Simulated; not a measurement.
# CdTe: work and stress of cleavage

Level of theory: DFT PBE, scalar-relativistic, plane waves, PAW. Cutoff 420 eV, Γ-centred 8×8×3 k-points, Gaussian smearing of 0.05 eV. Spin–orbit coupling is left out, which matters for the heavy elements here. No spin polarisation. Energies are free energies at this smearing, counted from the undisturbed cell; pressure is positive in compression.

The undisturbed cell (relaxed at this level):

```
Cd Te
1.0
     3.30869   -3.30869    0.00000
     3.30869    0.00000   -3.30869
     6.61737    6.61737    6.61737
Cd Te
3 3
Direct
  0.66667 0.66667 0.12503
  0.00000 0.00000 0.79170
  0.33333 0.33333 0.45837
  0.66667 0.66667 0.87503
  0.00000 0.00000 0.54170
  0.33333 0.33333 0.20837
```

The cut lies on the cell's a–b face, a (1 -1 1) plane (indices in the standard cell, whose axes needn't be the Cartesian ones shown) of area 18.96 Å², between layers 2.87 Å apart. Vector c is lengthened by d along the normal with the atoms' Cartesian places fixed: one unrelaxed cut a cell. The traction is positive where the two halves pull on each other.

| d (Å) | energy (J/m²) | traction (GPa) |
| --- | --- | --- |
| -0.30 | 0.21 | -17.28 |
| 0.00 | 0.00 | -0.01 |
| 0.25 | 0.07 | 4.91 |
| 0.50 | 0.22 | 6.27 |
| 1.00 | 0.52 | 5.33 |
| 1.50 | 0.74 | 3.55 |
| 2.00 | 0.88 | 2.07 |
| 3.00 | 1.00 | 0.69 |
| 4.50 | 1.06 | 0.23 |
| 6.00 | 1.08 | 0.12 |

Task: What are the work of separation and the cleavage stress, and do they fit the universal binding curve?

Result: The energy levels off near W ≈ 1.08 J/m² (the traction is down to 0.12 GPa), the energy of the two unrelaxed faces, 0.54 J/m² each on average. The largest sampled traction is 6.27 GPa at d = 0.50 Å, and a parabola through it and its two neighbours peaks at σ_max ≈ 6.50 GPa, d ≈ 0.65 Å. The curve E = W[1 − (1 + d/ℓ)exp(−d/ℓ)] peaks in traction at d = ℓ with σ_max = W/(eℓ); with 1 J/m² per Å = 10 GPa this W and σ_max give ℓ = 0.61 Å. A parabola through that curve at the same three d peaks at 0.68 Å, against 0.65 Å here, a fair fit. The cut parts unlike faces (Te and Cd); in an ionic crystal that makes them polar, and the energy then depends on the thickness of the slab. The opened faces are metallic here, and spin polarisation, left out, could lower W. Real crystals break at far lower stress, because cracks concentrate it, and on the plane of lowest W, which needn't be this one.

The cut is rigid; relaxing the faces lowers these energies and usually the stresses.

The gap closes along the scan, which can put kinks into the curve.

Cost: 10 runs of about 7.5 core-minutes in all, on AMD EPYC 7R43 (Zen 3) (shared hosts).